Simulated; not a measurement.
**An input for C**

C is taken as an experimental structure (space group Fd-3m), 2 atoms in the cell. Source: COD entry 9011575; it may be a high-temperature, high-pressure or metastable form.

All numbers below come from a development build ahead of 0.2.0, DFT, PBE, PAW, plane waves, scalar-relativistic.

```yaml
crystal:
  lattice:
    - [0.0, 1.7834, 1.7834]
    - [1.7834, 0.0, 1.7834]
    - [1.7834, 1.7834, 0.0]
  atoms:
    - { symbol: C, position: [0.5, 0.5, 0.5] }
    - { symbol: C, position: [0.75, 0.75, 0.75] }
hamiltonian:
  xc: pbe
  pseudopotentials: { kind: paw }
basis:
  ecutwfc: 420
kpoints:
  mp_grid: { grid: [14, 14, 14] }
scf:
  occupations: { method: fermi_dirac, width: 0.1 }
  lower_state_search: "off"
  n_extra_bands: 0
  max_iter: 50
output:
  forces: true
  stress: true
```

Gaps of semilocal functionals run low against measured ones.

Command:
```sh
dft run input.yaml --threads 2 --pin off --max-ram 5120MiB --backend cpu --events-out ev --progress --plain --runs-dir out
```

Machine: 2 threads of Arm Neoverse V1, on a shared host.

Q: Does the program run this input?

A: No, it refuses it: inconsistent input (scf.n_extra_bands, scf.occupations.method): n_bands = 4 leaves no empty band above the 4 bands per channel that the deck's 8 electrons occupy, and the occupations search for the Fermi level (a smearing at a finite width, or tetrahedra): a level found among occupied bands alone can fill a metal as an insulator [...]

Q: What has to change?

A: The setting at fault is “0 bands beyond the filled ones”: with Fermi–Dirac smearing of 0.1 eV and the automatic number of bands the same cell converges in 6 iterations, with a gap of 4.14 eV on the k-mesh. Changes that cure it: 12 bands beyond the filled ones (6 iterations).
